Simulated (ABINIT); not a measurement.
Crystal: TiSe2.

```
Se Ti
1.0
     3.53600    0.00000    0.00000
    -1.76800    3.06227    0.00000
     0.00000    0.00000    6.00400
Se Ti
2 1
Direct
  0.66667 0.33333 0.74480
  0.33333 0.66667 0.25520
  0.00000 0.00000 0.00000
```

Base run:

| Property | Result |
| --- | --- |
| Program | ABINIT 10.8.3 (patched build) |
| Functional | PBEsol |
| Potentials or basis | PseudoDojo NC SR PBEsol v0.4.1 standard |
| Cutoff | 1170 eV |
| k mesh | 7 × 7 × 4 |
| Occupations | fermi-dirac, width 0.05 eV |
| Spin | no spin polarisation |

Its results: band gap on the k mesh none (metal or under the smearing width); pressure -2.4 GPa; largest force 0.089 eV/Å.

Task: After a change of settings the same cell gave: band gap on the k mesh none (metal or under the smearing width); pressure -2.9 GPa; largest force 0.089 eV/Å. Which change was it?
A. cutoff from 1170 eV to 1061 eV
B. functional from PBEsol to PBE; potentials or basis from PseudoDojo NC SR PBEsol v0.4.1 standard to PseudoDojo NC SR PBE v0.4.1 standard; cutoff from 1170 eV to 1061 eV
C. functional from PBEsol to LDA; potentials or basis from PseudoDojo NC SR PBEsol v0.4.1 standard to PseudoDojo NC SR LDA v0.4.1 standard; cutoff from 1170 eV to 1061 eV

Result: A.

Caveats: this functional lacks dispersion, which binds the layers, so the pressure and a relaxed spacing across them are unreliable.

Wall times with 3 atoms in the input: PBE single point (2 runs), 68 s to 2.5 min each; LDA single point, 2.2 min; PBEsol single point (2 runs), 3.3 to 3.8 min each. They ran on one thread of various Arm Neoverse and Intel Xeon processors. Launch command: `abinit run.abi > log 2>&1`. This isn't a like-for-like benchmark. The hosts were shared with other jobs.
